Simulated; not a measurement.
LiAlGeO4: what each run costs

Cell: 42 atoms, space group R-3, a = 8.519 Å, b = 8.519 Å, c = 8.519 Å, α = 107.82°, β = 107.82°, γ = 107.82°.

All runs are DFT with the program on 1 thread of Intel Xeon Platinum 8488C (Sapphire Rapids) (x86_64; 2 cores open to the job, memory cap 3.0 GiB, no GPU), a shared host.

(1) Rank the runs by wall time, shortest first.
A. single point, PBE, 420 eV, 3×3×3 k-points, smearing 0.02 eV
B. single point at relaxed positions, r2SCAN, 500 eV, 3×3×3 k-points, smearing 0.02 eV
C. relaxation of the ions, PBE, 420 eV, 3×3×3 k-points, smearing 0.02 eV

Results:

(1) A (44 s, 1.2 GiB), B (78 s, 2.1 GiB), C (2 min, 1.2 GiB).
